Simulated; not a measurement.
**Strain response of LiPb**

The calculation used DFT PBE, scalar-relativistic, plane waves, PAW. Settings: 420 eV cutoff, 12×12×12 k-mesh, Gaussian smearing of 0.10 eV, no spin polarisation.

The relaxed crystal:

```
CELL_PARAMETERS angstrom
3.57614 0.00000 0.00000
0.00000 3.57614 0.00000
0.00000 0.00000 3.57614
ATOMIC_POSITIONS crystal
Li 0.50000 0.50000 0.50000
Pb 0.00000 0.00000 0.00000
```

Deformation: c alone is stretched, the rest of the cell is held and the atoms relax, all within the symmetry that the strain leaves. Energies are extrapolated to zero smearing.

Spin–orbit coupling is left out, which can shift energies with elements as heavy as these.

```
strain (%)  ΔE (meV/atom) a (Å) b (Å) c (Å)
      -4.5            6.0  3.576  3.576  3.415
      -3.0            2.5  3.576  3.576  3.469
      -1.5            0.6  3.576  3.576  3.522
      +0.0            0.0  3.576  3.576  3.576
      +1.5            0.5  3.576  3.576  3.630
      +3.0            1.9  3.576  3.576  3.683
      +4.5            4.0  3.576  3.576  3.737
```

Problem. What stiffness (1/V) d²E/dε² at zero strain does a cubic fit over all points give?

Solution. A cubic fit gives (1/V) d²E/dε² = 35 GPa at zero strain (the elastic constant along c at held a and b).

Run times: 7 of the runs behind this (PBE single point; inputs of 2 atoms) needed 2.9 to 7.2 s of wall time each (median 6.4 s), on one thread (processor not recorded). The program was a development build.
